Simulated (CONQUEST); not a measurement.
Crystal: SiC (Moissanite).

```
CELL_PARAMETERS angstrom
3.07600 0.00000 0.00000
0.00000 5.04800 0.00000
0.00000 0.00000 5.32779
ATOMIC_POSITIONS crystal
Si 0.00000 0.50000 0.33333
Si 0.50000 0.50000 0.83333
Si 0.00000 0.00000 0.66667
Si 0.50000 0.00000 0.16667
C 0.00000 0.88500 0.33333
C 0.50000 0.88500 0.83333
C 0.00000 0.38500 0.66667
C 0.50000 0.38500 0.16667
```

* Program: CONQUEST 1.3
* Task: single point
* Functional: PBE
* Potentials or basis: PseudoDojo NC PBE, SZ, grid cutoff 120 Ha
* k mesh: 6 × 4 × 4
* Occupations: fermi-dirac, width 0.05 eV
* Spin: no spin polarisation

On this cell: pressure 27.4 GPa; largest force 1.289 eV/Å; band gap on the k mesh 5.05 eV.

The same run follows on a disturbed copy (atoms moved at random, drawn with an rms of 0.05 Å):

```
Si C
1.0
     3.07600    0.00000    0.00000
     0.00000    5.04800    0.00000
     0.00000    0.00000    5.32779
Si C
4 4
Direct
  0.49312 0.50824 0.83088
  0.99312 0.50824 0.33088
  0.49343 0.00133 0.16720
  0.99343 0.00133 0.66720
  0.49583 0.88747 0.84341
  0.99583 0.88747 0.34341
  0.49802 0.38002 0.17107
  0.99802 0.38002 0.67107
```

What does the disturbed cell give?

The energy moves by +7.9 meV/atom; pressure 27.3 GPa; largest force 2.142 eV/Å; band gap on the k mesh 5.06 eV.

Forces in eV/Å, atoms in the order of the input:
```
Si   0.420 -0.236  1.008
Si   0.420 -0.236  1.008
Si   0.198  1.515  1.500
Si   0.198  1.515  1.500
C   -0.181 -1.325 -1.618
C   -0.181 -1.325 -1.618
C   -0.429  0.047 -0.890
C   -0.429  0.047 -0.890
```

Stress tensor (GPa, compression positive):
```
26.48  0.93  0.46
 0.93 25.84  3.70
 0.46  3.70 29.60
```

Caveats: the atomic basis is small; the box holds several primitive cells, so bands are folded and the points are those of the box's own zone; the basis of atomic orbitals isn't converged, which shifts pressures, moduli and gaps; so large a pressure means that the cell lies far from this level's equilibrium, or that cutoff or potentials fall short (some runs); forces of over 1 eV/Å show positions far from the minimum, so gaps and moduli don't describe the material at rest (some runs).

A k mesh can miss the band edges.

Timing: of two timed runs behind this (PBE single point), the shorter needed 12 s of wall time and the longer 13 s, on one thread of Intel Xeon Platinum 8488C (Sapphire Rapids). Launch command: `Conquest`. The hosts were shared, so the times are rough.
